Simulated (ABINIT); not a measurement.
# ZrSe2 (P-3m1) in ABINIT: notebook, part 2 of 2

ABINIT 10.8.3 (patched build). Earlier steps stand in the parts before.

## Step 4: Single point, PBE

Contents of run.abi:

```
# Pseudopotentials
pp_dirpath "./"
pseudos "Zr.GGA_PBE-JTH.xml, Se.GGA_PBE-JTH.xml"

# Structure
acell 3.798 3.798 6.192 Angstrom
rprim
     1.0000000000     0.0000000000     0.0000000000
    -0.5000000000     0.8660254038     0.0000000000
     0.0000000000     0.0000000000     1.0000000000
ntypat 2
znucl 40 34
natom 3
typat 1 2 2
xcart
     0.0000000000     0.0000000000     0.0000000000
     1.8990000002     1.0963881611     4.6440000000
    -0.0000000002     2.1927763225     1.5480000000 Angstrom

# Plane-wave basis
ecut 17.0
pawecutdg 34.0

# k points
kptopt 1
ngkpt 5 5 3
nshiftk 1
shiftk 0.0 0.0 0.0

# Exchange and correlation
ixc 11

# Bands and occupations
nband 16
occopt 3
tsmear 0.00183747

# SCF cycle
nstep 100
tolvrs 1.0e-9

# Output
iomode 3
prtwf 0
prtden 0
prteig 0
prtebands 0
enunit 1
```

Potentials or basis: JTH PAW PBE v2.0.

Started as:

```console
$ abinit run.abi > log 2>&1
```

run.abo:

```text
.Version 10.8.3 of ABINIT
 Symmetries : space group P-3 m 1 (#164); Bravais hP (primitive hexag.)
================================================================================
 Values of the parameters that define the memory need of the present run
     intxc =       0    ionmov =       0      iscf =      17    lmnmax =      18
     lnmax =       6     mgfft =      45  mpssoang =       3    mqgrid =    3072
     natom =       3  nloc_mem =       2    nspden =       1   nspinor =       1
    nsppol =       1      nsym =      12    n1xccc =       1    ntypat =       2
    occopt =       3   xclevel =       2
       mpw =        1762          nfft =       40500          nkpt =          12
 PAW method is used; the additional fine FFT grid is defined by:
   mgfftf=        64    nfftf =    102400
================================================================================
================================================================================

--------------------------------------------------------------------------------
------------- Echo of variables that govern the present computation ------------
--------------------------------------------------------------------------------
 -outvars: echo values of preprocessed input variables --------
            acell      7.1771798262E+00  7.1771798262E+00  1.1701184172E+01 Bohr
              amu      9.12240000E+01  7.89600000E+01
             ecut      1.70000000E+01 Hartree
           enunit           1
              ixc          11
[... 225 lines left out ...]
total_energy_dc_eV  : -1.81811705971135E+03
...

--- !EnergyTermsWithPAWCore
iteration_state     : {dtset: 1, }
comment             : 'Components of total free energy, including PAW core contributions'
Total energy        : -8.45913050852548E+03
Total energy DC     : -8.45913050645105E+03
Total energy (eV)   : -2.30184667572649E+05
Total energy DC (eV): -2.30184667516200E+05
...

 Cartesian components of stress tensor (hartree/bohr^3)
  sigma(1 1)= -5.74669667E-05  sigma(3 2)=  0.00000000E+00
  sigma(2 2)= -5.74669669E-05  sigma(3 1)=  0.00000000E+00
  sigma(3 3)= -9.96623596E-05  sigma(2 1)=  0.00000000E+00

-Cartesian components of stress tensor (GPa)         [Pressure=  2.1045E+00 GPa]
- sigma(1 1)= -1.69073653E+00  sigma(3 2)=  0.00000000E+00
- sigma(2 2)= -1.69073654E+00  sigma(3 1)=  0.00000000E+00
- sigma(3 3)= -2.93216785E+00  sigma(2 1)=  0.00000000E+00

== END DATASET(S) ==============================================================
================================================================================

 -outvars: echo values of variables after computation  --------
            acell      7.1771798262E+00  7.1771798262E+00  1.1701184172E+01 Bohr
           etotal     -6.6814569580E+01
            fcart     -5.0022344679E-29 -2.5992372749E-28  5.7824115866E-19
                      -2.0008937871E-28 -3.4656496998E-28 -4.9927665865E-03
                       2.5011172339E-28  6.0648869747E-28  4.9927665865E-03
            rprim      1.0000000000E+00  0.0000000000E+00  0.0000000000E+00
                      -5.0000000000E-01  8.6602540380E-01  0.0000000000E+00
                       0.0000000000E+00  0.0000000000E+00  1.0000000000E+00
           strten     -5.7466966659E-05 -5.7466966904E-05 -9.9662359580E-05
                       0.0000000000E+00  0.0000000000E+00  0.0000000000E+00
           xangst      0.0000000000E+00  0.0000000000E+00  0.0000000000E+00
                       1.8990000000E+00  1.0963881612E+00  4.6440000000E+00
                       8.6390808742E-17  2.1927763224E+00  1.5480000000E+00
             xred      0.0000000000E+00  0.0000000000E+00  0.0000000000E+00
                       6.6666666667E-01  3.3333333333E-01  7.5000000000E-01
                       3.3333333333E-01  6.6666666667E-01  2.5000000000E-01
 Calculation completed.
```

Hardware: 1 thread of Arm Neoverse V2, shared host.

What came out:

```
Free energy                                           : -1818.1171 eV
Pressure                                              : 2.1 GPa
Largest force                                         : 0.257 eV/Å
Band gap on the k mesh                                : 0.45 eV, indirect (least direct gap 1.04 eV)
Valence electrons inside the program's atomic spheres : Zr 8.93; Se 4.01
```

Forces on the atoms (eV/Å):
```
Zr   0.000  0.000  0.000
Se   0.000  0.000 -0.257
Se   0.000  0.000  0.257
```

Stress tensor (GPa, compression positive):
```
1.69 0.00 0.00
0.00 1.69 0.00
0.00 0.00 2.93
```

Levels at points of the mesh, in eV from the valence-band top:
| k point | band 10 | band 11 | band 12 | band 13 | band 14 | band 15 |
| --- | --- | --- | --- | --- | --- | --- |
| (0.00, 0.00, 0.00) | -0.05 | -0.05 | 0.00 | 1.04 | 1.04 | 1.57 |

Caveat: an odd mesh through Γ misses points on the zone boundary, where band edges often lie; this functional lacks dispersion, which binds the layers, so the pressure and a relaxed spacing across them are unreliable.

## Step 5: Overview

| level | potentials or basis | k mesh | gap on the mesh (eV) | pressure (GPa) | largest force (eV/Å) |
| --- | --- | --- | --- | --- | --- |
| PBEsol | JTH PAW PBE v2.0 | 6 × 6 × 4 | 0.32 | -1.1 | 0.08 |
| LDA | JTH PAW LDA v2.0 | 5 × 5 × 3 | 0.37 | -3.0 | 0.11 |
| PBE | JTH PAW PBE v2.0 | 5 × 5 × 3 | 0.45 | 2.1 | 0.26 |

Alike in all rows: task single point; no spin polarisation; cell as given; cutoff (eV) 463; smearing fermi-dirac 0.05 eV.

Caveats: this functional lacks dispersion, which binds the layers, so the pressure and a relaxed spacing across them are unreliable (some runs); an odd mesh through Γ misses points on the zone boundary, where band edges often lie (some runs); the PAW data sets were made with another functional, which shifts forces and pressure a little (some runs).

Total energies depend on the potentials used, so only differences within one code and one set of settings carry meaning.

## Step 6: Against experiment

Step 2. A measured gap of ZrSe2 is 1.2 eV (indirect; quoted in “Stress-Tuned Optical Transitions in Layered 1T-MX2 (M= Hf, Zr, Sn; X= S, Se) Crystals”, 2022, arxiv:2210.12074); the calculated 0.32 eV misses it by -0.88 eV. Spin-orbit coupling on Se, Zr is left out. The value is that of PBEsol on a finite k mesh, which can miss the band edges, without temperature or zero-point motion. Semilocal functionals fall short of measured gaps as a rule.

Step 3. The gap isn't set beside the deposited one, since this odd mesh misses points on the zone boundary.

Step 4. The gap isn't set beside the deposited one, since this odd mesh misses points on the zone boundary.
